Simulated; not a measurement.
# Varying the input for CaMnO$_{3}$

All trials start from this input:

```yaml
crystal:
  lattice:
    - [3.801716, 0.0, 0.0]
    - [0.0, 3.801716, 0.0]
    - [0.0, 0.0, 3.801716]
  atoms:
    - { symbol: Ca, position: [0.5, 0.5, 0.5] }
    - { symbol: Mn, position: [0.0, 0.0, 0.0], spin: 4.0 }
    - { symbol: O, position: [0.5, 0.0, 0.0] }
    - { symbol: O, position: [0.0, 0.5, 0.0] }
    - { symbol: O, position: [0.0, 0.0, 0.5] }
basis:
  ecutwfc: 420
kpoints:
  mp_grid: { grid: [4, 4, 4] }
hamiltonian:
  xc: pbe
scf:
  occupations: { method: gaussian, width: 0.1 }
  lower_state_search: "off"
output:
  forces: true
  stress: true
  eigenvalues: true
  populations: true
magnetization:
  spin_polarized: true
```

Command:

```bash
dft run input.yaml --threads 1 --pin off --max-ram 1331MiB --backend cpu --events-out ev --progress --plain --runs-dir out
```

The run converges in 12 SCF iterations on 10 irreducible k-points: pressure -4.11 GPa, no gap, cell moment 3.04 μB.

The inputs are trials, many of them unsound on purpose. Their numbers show the effect of the settings and aren't properties of the material. Each trial's input is given as a difference from the reference's; energies are extrapolated to zero smearing where there is one, and pressure is positive in compression.

Problem. Trial 1:

```diff
 crystal:
   atoms:
-    - { symbol: Mn, position: [0.0, 0.0, 0.0], spin: 4.0 }
+    - { symbol: Mn, position: [0.0, 0.0, 0.0], spin: 2.64 }
 hamiltonian:
+  hubbard:
+    sites: [{ species: Mn, l: d, u_eff: 6.6 }]
+    projectors: ortho-atomic
 output:
+  efg: {}
```

What does the program give?

Solution. The run converges in 14 SCF iterations on 10 irreducible k-points: pressure 6.88 GPa, no gap, cell moment 3.37 μB. It warns that the count of filled bands differs between k-points. Under a U the state reached may not be the lowest.

Wall times with 5 atoms in the input: PBE single point, 4.1 s; PBE+U single point, 13 s. They ran on one thread (processor not recorded). The times give a sense of scale, and aren't a controlled comparison. The program was a development build.
